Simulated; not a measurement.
Before relaxation, 1 PH3 a cell, tilted, over a bridge Cl-Cl site (Si3N4, P6_3/m (No. 176), (1 0 0) face):

```xyz
40
Lattice="5.8226 0.0000 0.0000 0.0000 7.6192 0.0000 0.0000 0.0000 29.4670" Properties=species:S:1:pos:R:3 pbc="T T T"
Si    2.1835    4.0309   10.0575
Si    5.0948    4.0309   10.0575
N     0.7278    0.0000   10.5386
N     3.6391    0.0000   10.5386
N     0.7278    4.8389   10.5610
N     3.6391    4.8389   10.5610
N     2.1835    2.4388   10.7582
N     5.0948    2.4388   10.7582
Si    0.7278    1.5988   11.2062
Si    3.6391    1.5988   11.2062
Si    0.7278    6.2417   11.5894
Si    3.6391    6.2417   11.5894
N     2.1835    6.2097   12.5409
N     5.0948    6.2097   12.5409
N     0.7278    1.4078   12.9309
N     3.6391    1.4078   12.9309
Si    2.1835    1.3406   13.8873
Si    5.0948    1.3406   13.8873
Si    2.1835    5.9759   14.2683
Si    5.0948    5.9759   14.2683
N     0.7278    5.1265   14.7228
N     3.6391    5.1265   14.7228
N     2.1835    2.7277   14.9497
N     5.0948    2.7277   14.9497
N     2.1835   -0.0488   14.8914
N     5.0948   -0.0488   14.8914
Si    0.7278    3.5418   15.4117
Si    3.6391    3.5418   15.4117
Cl    2.1835    3.8739    8.0150
Cl    5.0948    3.8739    8.0150
H     0.7278    7.4758    9.5352
H     3.6391    7.4758    9.5352
H     2.1835    0.0991   15.8960
H     5.0948    0.0991   15.8960
Cl    0.7278    3.7252   17.4560
Cl    3.6391    3.7252   17.4560
P     2.0489    2.6327   20.1942
H     2.7932    3.3180   21.2368
H     2.1835    3.7252   19.2460
H     0.7584    3.0873   20.6824
```

These are results of DFT PBE+D3(BJ), scalar-relativistic, plane waves, PAW, not measurements. Plane waves to 420 eV, a k mesh through Γ of 3×2×1 on the computed 40-atom cell and Gaussian smearing (0.05 eV); no spin polarisation. The cell repeats along c with a dipole correction in the vacuum.

Atoms 1, 2, 3, 4, 5, 6, 7, 8, 9, 10, 11, 12, 13, 14 (counted from 1) are held. The cell is fixed. Force threshold 0.04 eV/Å.

```csv
step,E − E_final (eV),largest force (eV/Å)
1,0.639,0.889
2,0.508,0.407
3,0.429,0.121
4,0.393,0.045
5,0.377,0.118
6,0.385,0.311
7,0.369,0.051
8,0.358,0.099
9,0.340,0.234
10,0.340,0.527
11,0.325,0.150
12,0.318,0.044
13,0.318,0.039
14,0.313,0.083
15,0.313,0.240
16,0.309,0.068
17,0.306,0.047
18,0.303,0.057
19,0.301,0.129
20,0.297,0.216
21,0.293,0.216
22,0.288,0.147
23,0.285,0.226
24,0.276,0.078
25,0.270,0.080
26,0.263,0.065
27,0.255,0.062
28,0.247,0.080
29,0.238,0.100
30,0.228,0.115
```

Question: What is the final structure?

Answer:
```xyz
40
Lattice="5.8226 0.0000 0.0000 0.0000 7.6192 0.0000 0.0000 0.0000 29.4670" Properties=species:S:1:pos:R:3 pbc="T T T"
Si    2.1835    4.0309   10.0575
Si    5.0948    4.0309   10.0575
N     0.7278    0.0000   10.5386
N     3.6391    0.0000   10.5386
N     0.7278    4.8389   10.5610
N     3.6391    4.8389   10.5610
N     2.1835    2.4388   10.7582
N     5.0948    2.4388   10.7582
Si    0.7278    1.5988   11.2062
Si    3.6391    1.5988   11.2062
Si    0.7278    6.2417   11.5894
Si    3.6391    6.2417   11.5894
N     2.1835    6.2097   12.5409
N     5.0948    6.2097   12.5409
N     0.7488    1.4435   12.9345
N     3.6567    1.4358   12.9427
Si    2.1973    1.3601   13.8957
Si    5.1161    1.3604   13.8932
Si    2.1927    5.9937   14.2730
Si    5.0930    5.9945   14.2720
N     0.7318    5.1460   14.6596
N     3.6438    5.1339   14.7891
N     2.1826    2.7461   14.9673
N     5.1210    2.7460   14.9661
N     2.1941   -0.0330   14.8903
N     5.1053   -0.0318   14.8896
Si    0.7395    3.5939   15.3867
Si    3.6511    3.5243   15.4478
Cl    2.1841    4.0706    8.0056
Cl    5.0955    3.6904    8.0378
H     0.2058    7.5000    9.6740
H     3.1130    7.5001    9.6763
H     2.0590    0.1124   15.8898
H     5.2847    0.1122   15.8829
Cl    0.7430    4.1019   17.3966
Cl    3.6542    3.3646   17.5187
P     0.7203    0.4937   18.2446
H     0.7271   -0.6120   19.1463
H     1.7341    1.2173   18.9368
H    -0.3526    1.1684   18.8956
```

The end is the local minimum or symmetric point that this start leads to. The slab is only 5.4 Å thick, so the energy isn't converged with thickness.

Cost: 1 run of about 36 core-minutes, on Intel Xeon 6975P-C (Granite Rapids) (shared hosts).